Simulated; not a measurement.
Input for the program (plane-wave DFT), TiPd:

```yaml
crystal:
  lattice:
    - [3.18, 0.0, 0.0]
    - [0.0, 3.18, 0.0]
    - [0.0, 0.0, 3.18]
  atoms:
    - { symbol: Ti, position: [0.5, 0.5, 0.5] }
    - { symbol: Pd, position: [0.0, 0.0, 0.0] }
basis:
  ecutwfc: 290
kpoints:
  mp_grid: { grid: [4, 4, 4] }
hamiltonian:
  xc: pbe
scf:
  occupations: { method: fermi_dirac, width: 0.0064 }
output:
  forces: true
  stress: true
  eigenvalues: true
```

Command:

```bash
dft run input.yaml --threads 1 --pin off --max-ram 1331MiB --backend cpu --events-out ev --progress --plain --runs-dir out
```

Output, shortened (HF is the Harris–Foulkes energy, dr2 the density residual in eV):

```text
Warning: basis.ecutwfc = 290 eV is below the records' recommended 420 eV, and the density's cutoff is lower with it unless basis.ecutrho_ratio is high enough to keep the records' density cutoff: compare with a run at a higher cutoff
Pseudopotential: Ti, paw, valence charge 12, recommended cutoff 420 eV (normal)
Pseudopotential: Pd, paw, valence charge 18, recommended cutoff 420 eV (normal)
Crystal: 2 atoms, lattice volume = 32.157 Å³
Basis set: ecut = 290 eV, 365 PW (Γ), exchange–correlation on 36×36×36 points (8 copies of the dense FFT grid, shifted against one another)
Bands: 19, of which v1, the nominal top of the filled ones, is band 15 counted from 1 (14 counted from 0)
Symmetry: 48 space group operations
Space group: Pm-3m (ITA 221), of the structure as read, at distance tolerance 3.2e-5 Å
k-points: 10 of 64
Initial density: superposition of atomic densities, corrected by the library's trained network
SCF iter   1: HF=-9473.009163 eV  Δρ=1.26e-2  dr2=1.78e-2
SCF iter   2: HF=-9473.003076 eV  Δρ=5.58e-3  dr2=6.02e-3
SCF iter   3: HF=-9473.002634 eV  Δρ=1.74e-3  dr2=4.18e-4
SCF iter   4: HF=-9473.002495 eV  Δρ=1.85e-4  dr2=3.79e-6
SCF iter   5: HF=-9473.002478 eV  Δρ=2.58e-5  dr2=6.16e-8
SCF iter   6: F=-9473.002478 eV  HF=-9473.002478 eV  Δρ=3.45e-6  dr2=1.17e-9
SCF 1 converged in 6 iterations: F = -9473.002478 eV  dr2 = 1.17e-9
SCF converged after 6 iterations
Free energy (F): -9473.002478 eV
E sigma→0 (E₀):  -9473.001663 eV
Entropy (-TS):   -0.001628 eV (-0.814 meV/atom)
Fermi energy:    17.039970 eV
--- Forces (eV/Å), atoms counted from 1 ---
  atom   1  Ti     0.00000000    -0.00000000     0.00000000
  atom   2  Pd    -0.00000000    -0.00000000     0.00000000
--- Stress (GPa, compression-positive) ---
       -2.167221      -0.000000       0.000000
        0.000000      -2.167221      -0.000000
        0.000000      -0.000000      -2.167221
  P = ⅓ Tr σ = -2.1672 GPa (-21.672 kbar)
```

Settings here are deliberately varied, not converged.

Of two timed runs behind this (PBE single point; inputs of 2 atoms), the shorter took 1.3 s of wall time and the longer 1.7 s, on one thread (processor not recorded). The program was a development build.
